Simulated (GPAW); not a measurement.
Runs of GPAW 26.7.0 on KTaO3. It takes space group Pm-3m (No. 221, cubic). The conventional cell has a = 3.988 Å, b = 3.988 Å, c = 3.988 Å, α = 90.00°, β = 90.00°, γ = 90.00°. Around Ta (site symmetry m-3m) lie 6 O at 1.99 Å. K (site symmetry m-3m) has 12 O at 2.82 Å as nearest neighbours. Around O (site symmetry 4/mmm) lie 2 Ta at 1.99 Å. 

```csv
task,level,potentials or basis,cell,k mesh,optimizer,fmax,max steps,convergence,gap on the mesh (eV),pressure (GPa),relaxed volume (Å³/atom)
relaxation of cell and atoms,PBEsol+D3,"PAW data sets generated in the run's folder for this functional, pw",relaxed,7 × 7 × 7,BFGS,0.02 eV/Å,60,density=1e-05 forces=0.0001,2.16,0.0,12.59
relaxation of cell and atoms,PBEsol,"PAW data sets generated in the run's folder for this functional, pw",relaxed,7 × 7 × 7,BFGS,0.02 eV/Å,60,density=1e-05 forces=0.0001,2.15,-0.1,-
relaxation of cell and atoms,PBEsol+D3(BJ)+ATM,"PAW data sets generated in the run's folder for this functional, pw",relaxed,7 × 7 × 7,BFGS,0.02 eV/Å,60,density=1e-05 forces=0.0001,(b),0.0,12.52
relaxation of cell and atoms,PBEsol+D3(BJ),"PAW data sets generated in the run's folder for this functional, pw",relaxed,7 × 7 × 7,BFGS,0.02 eV/Å,60,density=1e-05 forces=0.0001,2.18,0.0,12.50
relaxation of cell and atoms,PBEsol+D4,"PAW data sets generated in the run's folder for this functional, pw",relaxed,7 × 7 × 7,BFGS,0.02 eV/Å,60,density=1e-05 forces=0.0001,2.16,0.0,(a)
```

Alike in all rows: no spin polarisation; cutoff (eV) 800; smearing fermi-dirac 0.05 eV.

Problem. Estimate the missing entries.

Solution. (a) 12.61; (b) 2.17.

Caveats: the real-space grid changes only in steps as the cell moves; spin-orbit coupling is left out, which moves the levels of the heavy elements; an odd mesh through Γ misses points on the zone boundary, where band edges often lie; the relaxation stopped at its first step, so nothing moved (some runs).

A k mesh can miss the band edges, and the runs leave out spin-orbit coupling on Ta.

Runs at the PBE level aren't shown here.

Time and hardware: 5 timed runs behind this (inputs of 5 atoms) took 56 s to 2.5 min of wall time each (median 2.2 min), on one thread of Arm Neoverse V1. Among them: PBEsol cell relaxation, 56 s; PBEsol+D3 cell relaxation, 2.1 min; PBEsol+D4 cell relaxation, 2.2 min; PBEsol+D3(BJ) cell relaxation, 2.3 min. The times give a sense of scale, and aren't a controlled comparison. The hosts were shared, so the times are rough.
